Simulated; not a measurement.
Runs of the program on HfS2. It takes space group P-3m1 (No. 164, trigonal). Conventional cell: a = 3.640 Å, b = 3.640 Å, c = 6.056 Å, α = 90.00°, β = 90.00°, γ = 120.00°. Around Hf (site symmetry -3m) lie 6 S at 2.54 Å. Around S (site symmetry 3m) lie 3 Hf at 2.54 Å. The cell is a database's computed one.

```csv
potentials or basis,k mesh,cutoff (eV),basis error allowed,gap on the mesh (eV),pressure (GPa),largest force (eV/Å)
all-electron PAW datasets made for the crystal,8 × 8 × 5,380,-,1.11,-1.4,0.01
"all-electron LAPW, scalar-relativistic",8 × 8 × 5,234,0.002 eV/atom,1.11,-1.4,0.01
"all-electron LAPW, non-relativistic",8 × 8 × 5,231,0.002 eV/atom,(a),1.4,0.33
"all-electron LAPW, inner shells corrected to Dirac's equation",8 × 8 × 5,234,0.002 eV/atom,1.11,-1.4,0.01
"all-electron LAPW, scalar-relativistic",6 × 6 × 4,234,0.002 eV/atom,1.11,-1.4,0.02
```

Alike in all rows: task band structure; level PBEsol; no spin polarisation; cell as given; smearing fermi-dirac 0.05 eV.

Task: Estimate the missing entries.

Result: (a) 0.94.

Caveats: spin-orbit coupling is left out, which moves the levels of the heavy elements; this functional lacks dispersion, which binds the layers, so the pressure and a relaxed spacing across them are unreliable; relativity is left out, which matters for the heavier elements (some runs).

A k mesh can miss the band edges, and the runs leave out spin-orbit coupling on Hf.

The runs don't all hold the same shells in valence.

Timing: 5 timed runs behind this (PBEsol band structure; inputs of 3 atoms) took 13 to 28 s of wall time each (median 26 s), on 2 threads of Intel Xeon Platinum 8259CL (Skylake/Cascade Lake) or Intel Xeon at 2.5 GHz (Skylake/Cascade Lake). Launch command: `dft run input.yaml --threads 2 --pin off --max-ram 8192MiB --backend cpu --events-out ev --progress --plain --runs-dir out`. The hosts were shared with other jobs. The program was a development build.
